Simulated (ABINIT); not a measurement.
Runs of ABINIT 10.8.3 (patched build) on TiAs. The structure is hexagonal, space group P6_3/mmc (No. 194). Conventional cell: a = 3.680 Å, b = 3.680 Å, c = 6.024 Å, α = 90.00°, β = 90.00°, γ = 120.00°. Around As (site symmetry -6m2) lie 6 Ti at 2.60 Å. Around Ti (site symmetry -3m) lie 6 As at 2.60 Å. The cell is a database's computed one.

```csv
level,dispersion computed by,gap on the mesh (eV),pressure (GPa),relaxed volume (Å³/atom)
PBE+D3(BJ),simple-dftd3 1.7.0,none,-0.2,17.12
PBE+D4,dftd4 4.3.1,none,0.0,(a)
PBE+D3,simple-dftd3 1.7.0,none,0.1,17.27
PBE,-,none,0.0,17.85
```

Alike in all rows: task relaxation of cell and atoms; potentials or basis JTH PAW PBE v2.0; no spin polarisation; cell relaxed; k mesh 5 × 5 × 3; cutoff (eV) 408; smearing fermi-dirac 0.05 eV; the mesh is coarse, so values aren't converged.

Task: Fill in the values left out.

Result: (a) 17.40.

Caveats: all runs use coarse meshes; pairwise dispersion overbinds metals, which lowers pressure and volume (some runs).

A k mesh can miss the band edges, and the runs leave out spin-orbit coupling on As.

A gap of «none» marks a metal or a gap under the smearing width.

Wall times with 4 atoms in the input: PBE+D3 cell relaxation, 80 s; PBE cell relaxation, 82 s; PBE+D4 cell relaxation, 82 s; PBE+D3(BJ) cell relaxation, 3.4 min. They ran on one thread of Arm Neoverse V1. This isn't a like-for-like benchmark. The hosts were shared with other jobs, which can slow a run.
